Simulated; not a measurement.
# SmSb (Fm-3m): single point with PBE

Aim: the single point of SmSb with PBE.

Everything below comes from runs of the program. Logs are shortened: lines on timing, memory, paths and dates and some standing lists are left out, and cuts for length are marked.

**1. The structure**

Symmetry: Fm-3m, No. 225, cubic system. The conventional cell has a = 6.268 Å, b = 6.268 Å, c = 6.268 Å, α = 90.00°, β = 90.00°, γ = 90.00°. Sm (site symmetry m-3m) is surrounded by 6 Sb at 3.13 Å. Around Sb (site symmetry m-3m) lie 6 Sm at 3.13 Å.

**2. Single point, PBE, collinear spin, ferromagnetic start**

Input file input.yaml:

```yaml
crystal:
  lattice:
    - [0.0, 3.134, 3.134]
    - [3.134, 0.0, 3.134]
    - [3.134, 3.134, 0.0]
  atoms:
    - { symbol: Sm, position: [0.5, 0.5, 0.5], spin: 6.5 }
    - { symbol: Sb, position: [0.0, 0.0, 0.0] }
hamiltonian:
  xc: pbe
  pseudopotentials: { kind: paw }
magnetization:
  spin_polarized: true
kpoints:
  mp_grid: { grid: [7, 7, 7] }
scf:
  occupations: { method: fermi_dirac, width: 0.05 }
output:
  forces: true
  stress: true
  eigenvalues: true
  write_density: true
  write_potential: true
  elf: true
  volumetric_format: npy
```

Potentials or basis: built-in PAW.

Launch:

```
> dft run input.yaml --threads 2 --pin off --max-ram 5120MiB --backend cpu --events-out ev --progress --plain --runs-dir out
```

Standard output:

```text
Warning: where this run starts from atoms, the 4f shell of Sm (site 0, from 0) starts with a moment of 5.22 μB, by Hund's first rule and in the place of the 6.50 μB that the deck gives it, the electrons of either spin spread evenly over its orbitals. The first iterations hold it so, then one of them chooses the order of the orbitals in the run's own bands; that SCF has its whole band count from the start. To start from spheres of the given moment, with no order chosen, type scf.initial_density.shell_occupations: []
Warning: RAYON_NUM_THREADS=2 ignored (pool sized by the plan → 2); use --threads N
Engine: dft, aarch64-unknown-linux-gnu
Pseudopotentials: kind: paw
Pseudopotential: Sm, paw, valence charge 16, recommended cutoff 420 eV (normal), Sm.paw
Pseudopotential: Sb, paw, valence charge 15, recommended cutoff 420 eV (normal), Sb.paw
Functional definition: PBE
  parameter kappa = 0.804
  parameter beta = 0.06672455060314922
  exchange = pbe_x(kappa = kappa, mu = beta*pi^2/3)
  correlation = pbe_c(beta = beta)
Crystal: 2 atoms, lattice volume = 61.564 Å³
Basis set: ecut = 420 eV, 1243 PW (Γ), exchange–correlation on 60×60×60 points (8 copies of the dense FFT grid, shifted against one another)
Bands: 23, of which v1, the nominal top of the filled ones, is band 16 counted from 1 (15 counted from 0)
Symmetry: 48 space group operations
Space group: Fm-3m (ITA 225), of the structure as read, at distance tolerance 3.9e-5 Å
Magnetic group: BNS 225.116 (UNI 1618), of the structure as read, at distance tolerance 3.9e-5 Å
k-points: 20 of 343
Non-local potential: Sm, projectors of the file, l = 0: 3, l = 1: 2, l = 2: 2, l = 3: 3
Non-local potential: Sb, projectors of the file, l = 0: 2, l = 1: 2, l = 2: 2, l = 3: 2
PAW form: soft (Blöchl's): semilocal exchange-correlation on the pseudo side does not see the compensation charge
PAW one-centre angular grid: Sm, 590 points (default); XC on 64 Gauss nodes
PAW one-centre angular grid: Sb, 590 points (default); XC on 64 Gauss nodes
Initial density: superposition of atomic densities (chi_scale 0.1, normalization cell, long waves kept (reshape's long-wave potential 0.00 eV rms))
Initial wavefunctions: pseudopotential atomic-orbital guess
Functional: x = pbe(κ = 0.804, μ = 0.2195149727645171), c = pbe(β = 0.06672455060314922)
SCF iter   1: F=—  HF=-14736.826870 eV  |F-HF|=—  |Δ(HF+E_count)|=         —  Δρ=4.45e-2 (↑4.45e-2 ↓1.75e-2)  dr2=3.22e0  dr2_m=2.22e-1  M=5.469 μB ∫|m|=5.616 μB  β_m=0.30  ethr=3.10e-3  ⟨swp⟩=5.9  Hψ=4187  notcnv=0  defer=9
preconditioner: auto → Kerker (q_TF=auto, 2.433 Å⁻¹)  [metal: Δε(μ)=0.050 eV  Ē_g=15.582 eV  σ=0.050 eV  W_gap=0.25  n_scr=14 (ndim 8)  ℏωp=25.5 eV  f_vac=0.000  D(μ)=5.54/eV (n_scr^D=64)]
spin=Collinear: Kerker preconditioning applied to the charge; magnetization (m = ρ↑ − ρ↓) channel mixes plain (no charge-response kernel on spin).
SCF iter   2: F=—  HF=-14733.936505 eV  |F-HF|=—  |Δ(HF+E_count)|=    2.89e0  Δρ=2.55e-2 (↑2.55e-2 ↓1.20e-2)  dr2=1.34e0  dr2_m=6.27e-2  M=5.409 μB ∫|m|=5.595 μB  β_m=0.46  ethr=3.10e-3  ⟨swp⟩=3.5  Hψ=2130  notcnv=0  defer=7
SCF iter   3: F=—  HF=-14731.551792 eV  |F-HF|=—  |Δ(HF+E_count)|=    2.38e0  Δρ=8.87e-3 (↑8.87e-3 ↓5.15e-3)  dr2=2.10e-1  dr2_m=4.88e-3  M=5.373 μB ∫|m|=5.619 μB  β_m=0.59  ethr=3.10e-3  ⟨swp⟩=4.1  Hψ=2269  notcnv=0  defer=5
SCF iter   4: F=—  HF=-14730.838472 eV  |F-HF|=—  |Δ(HF+E_count)|=         —  Δρ=2.07e-3 (↑1.90e-3 ↓2.07e-3)  dr2=1.56e-2  dr2_m=7.96e-5  M=5.361 μB ∫|m|=5.661 μB  β_m=0.59  ethr=6.78e-4  ⟨swp⟩=3.4  Hψ=2196  notcnv=0  defer=31
Mixer restart at iter 4: flushing history
SCF iter   5: F=—  HF=-14730.824909 eV  |F-HF|=—  |Δ(HF+E_count)|=   1.36e-2  Δρ=1.35e-3 (↑1.31e-3 ↓1.35e-3)  dr2=7.30e-3  dr2_m=2.62e-5  M=5.361 μB ∫|m|=5.666 μB  β_m=0.76  ethr=5.03e-5  ⟨swp⟩=1.9  Hψ=1339  notcnv=0  defer=35
SCF iter   6: F=—  HF=-14730.820319 eV  |F-HF|=—  |Δ(HF+E_count)|=         —  Δρ=1.04e-2 (↑1.04e-2 ↓3.12e-4)  dr2=9.45e-3  dr2_m=1.53e-2  M=5.374 μB ∫|m|=5.657 μB  β_m=0.79  ethr=2.36e-5  ⟨swp⟩=2.3  Hψ=1735  notcnv=0  defer=36
Mixer restart at iter 6: flushing history
SCF iter   7: F=—  HF=-14730.862040 eV  |F-HF|=—  |Δ(HF+E_count)|=         —  Δρ=7.13e-3 (↑7.13e-3 ↓6.50e-4)  dr2=3.20e-2  dr2_m=7.05e-3  M=5.314 μB ∫|m|=5.600 μB  β_m=0.79  ethr=2.36e-5  ⟨swp⟩=2.2  Hψ=1558  notcnv=0  defer=36
Mixer restart at iter 7: flushing history
SCF iter   8: F=—  HF=-14730.867540 eV  |F-HF|=—  |Δ(HF+E_count)|=         —  Δρ=5.00e-3 (↑5.00e-3 ↓5.42e-4)  dr2=1.02e-2  dr2_m=3.70e-3  M=5.352 μB ∫|m|=5.631 μB  β_m=0.79  ethr=2.36e-5  ⟨swp⟩=3.2  Hψ=2179  notcnv=0  defer=36
Mixer restart at iter 8: flushing history
SCF iter   9: F=—  HF=-14730.871695 eV  |F-HF|=—  |Δ(HF+E_count)|=   4.16e-3  Δρ=3.15e-3 (↑3.15e-3 ↓3.01e-4)  dr2=5.28e-3  dr2_m=1.38e-3  M=5.341 μB ∫|m|=5.616 μB  β_m=0.64  ethr=2.36e-5  ⟨swp⟩=3.3  Hψ=2113  notcnv=0  defer=38
[... 14 lines left out ...]
SCF iter   3: F=—  HF=-14731.551122 eV  |F-HF|=—  |Δ(HF+E_count)|=    2.39e0  Δρ=8.87e-3 (↑8.87e-3 ↓5.14e-3)  dr2=2.10e-1  dr2_m=4.87e-3  M=5.373 μB ∫|m|=5.619 μB  β_m=0.59  ethr=3.10e-3  ⟨swp⟩=4.1  Hψ=5002  notcnv=0  defer=6
SCF iter   4: F=—  HF=-14730.838582 eV  |F-HF|=—  |Δ(HF+E_count)|=         —  Δρ=2.06e-3 (↑1.90e-3 ↓2.06e-3)  dr2=1.56e-2  dr2_m=7.94e-5  M=5.361 μB ∫|m|=5.661 μB  β_m=0.59  ethr=6.77e-4  ⟨swp⟩=3.3  Hψ=4775  notcnv=0  defer=69
Mixer restart at iter 4: flushing history
SCF iter   5: F=—  HF=-14730.824992 eV  |F-HF|=—  |Δ(HF+E_count)|=   1.36e-2  Δρ=1.36e-3 (↑1.31e-3 ↓1.36e-3)  dr2=7.29e-3  dr2_m=2.66e-5  M=5.361 μB ∫|m|=5.666 μB  β_m=0.76  ethr=5.03e-5  ⟨swp⟩=1.9  Hψ=2907  notcnv=0  defer=75
SCF iter   6: F=—  HF=-14730.820440 eV  |F-HF|=—  |Δ(HF+E_count)|=         —  Δρ=9.49e-3 (↑9.49e-3 ↓3.07e-4)  dr2=7.06e-3  dr2_m=1.27e-2  M=5.370 μB ∫|m|=5.655 μB  β_m=0.79  ethr=2.35e-5  ⟨swp⟩=2.3  Hψ=3738  notcnv=0  defer=76
Mixer restart at iter 6: flushing history
iteration 6: the lowest order of the open f orbitals that was found in this iteration's bands is taken; the next order that was found lies 9 meV over it there
SCF iter   7: F=—  HF=-14730.871327 eV  |F-HF|=—  |Δ(HF+E_count)|=         —  Δρ=8.01e-3 (↑8.01e-3 ↓7.23e-4)  dr2=3.99e-2  dr2_m=8.97e-3  M=5.301 μB ∫|m|=5.591 μB  β_m=0.79  ethr=2.28e-5  ⟨swp⟩=2.4  Hψ=3508  notcnv=0  defer=76
Mixer restart at iter 7: flushing history
SCF iter   8: F=—  HF=-14730.879846 eV  |F-HF|=—  |Δ(HF+E_count)|=         —  Δρ=5.33e-3 (↑5.33e-3 ↓5.82e-4)  dr2=1.21e-2  dr2_m=4.19e-3  M=5.341 μB ∫|m|=5.625 μB  β_m=0.79  ethr=2.28e-5  ⟨swp⟩=3.4  Hψ=4848  notcnv=0  defer=76
Mixer restart at iter 8: flushing history
SCF iter   9: F=—  HF=-14730.883403 eV  |F-HF|=—  |Δ(HF+E_count)|=   3.56e-3  Δρ=3.34e-3 (↑3.34e-3 ↓3.26e-4)  dr2=6.40e-3  dr2_m=1.53e-3  M=5.328 μB ∫|m|=5.607 μB  β_m=0.63  ethr=2.28e-5  ⟨swp⟩=3.4  Hψ=4916  notcnv=0  defer=83
SCF iter  10: F=—  HF=-14730.876559 eV  |F-HF|=—  |Δ(HF+E_count)|=   6.84e-3  Δρ=6.88e-4 (↑6.88e-4 ↓1.14e-4)  dr2=1.81e-4  dr2_m=6.69e-5  M=5.337 μB ∫|m|=5.618 μB  β_m=0.82  ethr=2.06e-5  ⟨swp⟩=2.5  Hψ=4549  notcnv=0  defer=83
SCF iter  11: F=—  HF=-14730.877280 eV  |F-HF|=—  |Δ(HF+E_count)|=   7.21e-4  Δρ=4.77e-4 (↑4.77e-4 ↓7.54e-5)  dr2=2.18e-4  dr2_m=2.78e-5  M=5.344 μB ∫|m|=5.622 μB  β_m=0.91  ethr=5.83e-7  ⟨swp⟩=2.0  Hψ=3623  notcnv=0  defer=86
SCF iter  12: F=—  HF=-14730.877455 eV  |F-HF|=—  |Δ(HF+E_count)|=   1.75e-4  Δρ=5.09e-5 (↑5.09e-5 ↓3.49e-5)  dr2=5.90e-6  dr2_m=1.57e-7  M=5.347 μB ∫|m|=5.624 μB  β_m=0.95  ethr=5.83e-7  ⟨swp⟩=2.0  Hψ=3801  notcnv=0  defer=86
SCF iter  13: F=—  HF=-14731.174813 eV  |F-HF|=—  |Δ(HF+E_count)|=         —  Δρ=1.45e-2 (↑1.45e-2 ↓1.32e-4)  dr2=1.49e-2  dr2_m=2.97e-2  M=5.338 μB ∫|m|=5.636 μB  β_m=1.00  ethr=1.90e-8  ⟨swp⟩=2.0  Hψ=2875  notcnv=0  defer=86
Mixer restart at iter 13: flushing history
SCF iter  14: F=—  HF=-14730.866883 eV  |F-HF|=—  |Δ(HF+E_count)|=   3.08e-1  Δρ=1.06e-3 (↑1.06e-3 ↓3.80e-4)  dr2=3.32e-4  dr2_m=8.75e-5  M=5.338 μB ∫|m|=5.641 μB  β_m=0.95  ethr=1.61e-4  ⟨swp⟩=2.8  Hψ=3115  notcnv=0  defer=86
SCF iter  15: F=—  HF=-14730.867527 eV  |F-HF|=—  |Δ(HF+E_count)|=   6.44e-4  Δρ=6.83e-4 (↑6.83e-4 ↓8.70e-5)  dr2=1.35e-4  dr2_m=6.25e-5  M=5.335 μB ∫|m|=5.640 μB  β_m=0.98  ethr=1.07e-6  ⟨swp⟩=2.1  Hψ=4068  notcnv=0  defer=88
SCF iter  16: F=—  HF=-14730.867786 eV  |F-HF|=—  |Δ(HF+E_count)|=         —  Δρ=5.56e-4 (↑5.56e-4 ↓4.26e-5)  dr2=1.19e-4  dr2_m=4.19e-5  M=5.337 μB ∫|m|=5.642 μB  ethr=4.36e-7  ⟨swp⟩=2.0  Hψ=3940  notcnv=0  defer=81
Mixer restart at iter 16: flushing history
SCF iter  17: F=—  HF=-14730.877457 eV  |F-HF|=—  |Δ(HF+E_count)|=         —  Δρ=3.22e-5 (↑3.22e-5 ↓1.55e-5)  dr2=1.46e-6  dr2_m=1.25e-7  M=5.347 μB ∫|m|=5.624 μB  β_m=0.98  ethr=1.90e-8  ⟨swp⟩=4.8  Hψ=5873  notcnv=0  defer=73
SCF iter  18: F=—  HF=-14730.877457 eV  |F-HF|=—  |Δ(HF+E_count)|=   2.25e-7  Δρ=2.13e-5 (↑2.13e-5 ↓9.28e-6)  dr2=3.64e-7  dr2_m=5.72e-8  M=5.347 μB ∫|m|=5.624 μB  β_m=0.98  ethr=4.72e-9  ⟨swp⟩=2.0  Hψ=3699  notcnv=0  defer=73
SCF iter  19: F=—  HF=-14730.877457 eV  |F-HF|=—  |Δ(HF+E_count)|=   8.37e-8  Δρ=1.53e-5 (↑1.53e-5 ↓4.44e-6)  dr2=2.38e-7  dr2_m=3.06e-8  M=5.347 μB ∫|m|=5.624 μB  β_m=0.85  ethr=1.18e-9  ⟨swp⟩=2.0  Hψ=3405  notcnv=0  defer=73
SCF iter  20: F=—  HF=-14730.877457 eV  |F-HF|=—  |Δ(HF+E_count)|=   8.23e-8  Δρ=5.91e-6 (↑5.91e-6 ↓1.40e-6)  dr2=2.53e-8  dr2_m=4.43e-9  M=5.347 μB ∫|m|=5.624 μB  β_m=0.86  ethr=7.68e-10  ⟨swp⟩=2.0  Hψ=3433  notcnv=0  defer=73
SCF iter  21: F=—  HF=-14730.877457 eV  |F-HF|=—  |Δ(HF+E_count)|=   2.21e-8  Δρ=3.42e-6 (↑3.42e-6 ↓7.69e-7)  dr2=1.15e-8  dr2_m=1.40e-9  M=5.347 μB ∫|m|=5.624 μB  β_m=0.93  ethr=8.15e-11  ⟨swp⟩=2.0  Hψ=3085  notcnv=0  defer=73
SCF iter  22: F=-14730.877457 eV  HF=-14730.877457 eV  |F-HF|=3.26e-10  |Δ(HF+E_count)|=   8.67e-9  Δρ=1.14e-6 (↑1.14e-6 ↓2.90e-7)  dr2=6.27e-10  dr2_m=1.87e-10  M=5.347 μB ∫|m|=5.624 μB  ethr=3.72e-11  ⟨swp⟩=8.0  Hψ=13290  notcnv=0
SCF 2 converged in 22 iterations: F = -14730.877457 eV  dr2 = 6.27e-10
SCF converged after 22 iterations
Magnetization: 5.3468 μB (18.1734 up, 12.8266 down)
Absolute magnetization: 5.6250 μB (∫|ρ↑−ρ↓|, with the PAW one-centre terms)
Spin contamination: 0.1468 ħ² per cell (⟨S²⟩ above its minimum at these occupations)
Per-site moments (μB) at R_I (Å): [(5.415691662599233, 1.292775), (-0.10992199987628598, 1.292775)]
Free energy (F): -14730.877457 eV
Harris-Foulkes:  -14730.877457 eV  (|F-HF|=3.26e-10)
Internal energy: -14730.793552 eV  (E = F + TS)
E sigma→0 (E₀):  -14730.835505 eV
Entropy (-TS):   -0.083905 eV (-41.953 meV/atom)
Fermi energy:    10.370091 eV
--- Per-component energies (eV) ---
  E_band       = -165.450673
  E_kinetic    = 547.281563
  E_local      = -3098.449713  (includes V_loc(G=0)·N_el)
  E_nonlocal   = 755.056561
  E_hartree    = 1314.680392
  E_xc         = -317.682462
  E_vxc        = -292.684477  (∫ρ·V_xc dr)
  E_paw        = -10797.677411  (= ΣΔE_a)
  E_vpaw       = -706.014770  (= ΣTr[D̂ρ^β])
  E_aug_tail   = -0.000002  (compensation charges beyond the density's cutoff)
  E_ewald      = -3134.002481
  E_smearing   = -0.083905  (= −TS)
  E_closure    = 0.000000  (closes the sum)
  Σ components = -14730.877457   (vs F -14730.877457, Δ=0.00e0)
--- Forces (eV/Å), atoms counted from 1 ---
  atom   1  Sm     0.00000000     0.00000000     0.00000000
  atom   2  Sb    -0.00000000    -0.00000000    -0.00000000
  max |Σ_I F_I| component: 4.47e-29 eV/Å
--- Stress (GPa, compression-positive) ---
        3.877145       0.008848      -0.008848
        0.008848       3.877145       0.008848
       -0.008848       0.008848       3.877145
  P = ⅓ Tr σ = 3.8771 GPa (38.771 kbar)
--- Band table (eV; the first three rows and the last of 88) ---
  k-point 0 ↑: bands = ["-29.2779", "-17.1474", "-17.1474", "-17.1174", "-17.1159", "-17.1159", "-8.7440", "-8.7399", "-8.7399", "1.3052", "9.6352", "9.7649", "9.7649", "9.9523", "10.1596", "10.1596", "10.2234", "12.1924", "12.2412", "12.2412", "12.2896", "12.2957", "12.2957"]
  k-point 1 ↑: bands = ["-29.2765", "-17.1482", "-17.1481", "-17.1170", "-17.1157", "-17.1154", "-8.7794", "-8.7430", "-8.7394", "1.5269", "9.5048", "9.6292", "9.7305", "9.9365", "10.0613", "10.1303", "10.2071", "10.8891", "11.1262", "11.1827", "12.6567", "12.6632", "12.9002"]
  k-point 2 ↑: bands = ["-29.2732", "-17.1500", "-17.1499", "-17.1162", "-17.1153", "-17.1143", "-8.8646", "-8.7418", "-8.7381", "2.0952", "8.3046", "9.4831", "9.5392", "9.9066", "9.9288", "10.0261", "10.0931", "10.4113", "10.4394", "10.5140", "13.2790", "13.3859", "13.3913"]
  k-point 43 ↓: bands = ["-26.8075", "-17.1694", "-17.1649", "-17.1376", "-17.1357", "-17.1336", "-7.0634", "-7.0564", "-6.9768", "2.4770", "8.6216", "9.0476", "9.4749", "13.0039", "13.4659", "13.6921", "13.7109", "13.8677", "13.9644", "14.0638", "14.3626", "14.9564", "15.4455"]
```

Wall time 17 s (2 threads of Arm Neoverse V2, shared host); peak memory 0.41 GiB.

What came out:

| Property | Result |
| --- | --- |
| Free energy | -14730.8775 eV |
| Pressure | 3.9 GPa |
| Band gap on the k mesh | none (metal or under the smearing width) |
| Net moment | 5.35 μB per cell |
| Absolute moment | 5.63 μB per cell |
| Site moments | Sm +5.42; Sb -0.11 μB |

Caveat: the magnetic or orbital state may not be the lowest; spin-orbit coupling is left out, which moves the levels of the heavy elements; without U or exact exchange the f levels are misplaced, which can close gaps and shift moments and volumes. The state reached can hang on the start; a lower one may exist.
